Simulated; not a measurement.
The system is Zn2SeS.

```
CELL_PARAMETERS angstrom
3.90929 0.00000 0.00000
0.00000 3.90929 0.00000
0.00000 0.00000 5.52212
ATOMIC_POSITIONS crystal
Se 0.00000 0.00000 0.50000
Zn 0.00000 0.50000 0.23694
Zn 0.50000 0.00000 0.76306
S 0.50000 0.50000 0.00000
```

The cell comes from a database or a generator and needn't be the stable form of this composition.

Base run:

| Property | Result |
| --- | --- |
| Program | unnamed code |
| Functional | LDA |
| Potentials or basis | built-in PAW |
| Cutoff | 420 eV (not typed: the program's choice for these potentials) |
| k mesh | 7 × 7 × 5 |
| Occupations | fermi-dirac, width 0.05 eV |
| Spin | no spin polarisation |

Its results: band gap on the k mesh 1.37 eV, direct; pressure -3.6 GPa; largest force 0.010 eV/Å.

Problem. The run is repeated on the same cell with these changes: functional from LDA to r2SCAN; cutoff from 420 eV (not typed: the program's choice for these potentials) to 500 eV (not typed: the program's choice for these potentials). What comes out?

Solution. Band gap on the k mesh 2.17 eV, direct; pressure 0.0 GPa; largest force 0.007 eV/Å.

r2SCAN gives the wider gap, since meta-GGAs in the generalised Kohn-Sham scheme recover part of the derivative discontinuity.

Caveats: the PAW data sets come from PBE, with cores solved anew for the run's functional, which leaves a small shift of forces and pressure.

Wall time of the runs with 4 atoms in the input: LDA band structure, 24 s; r2SCAN band structure, 33 s. They ran on 2 threads of Arm Neoverse V1. Launch command: `dft run input.yaml --threads 2 --pin off --max-ram 5632MiB --backend cpu --events-out ev --progress --plain --runs-dir out`. This isn't a like-for-like benchmark. The hosts were shared with other jobs. The program was a development build.
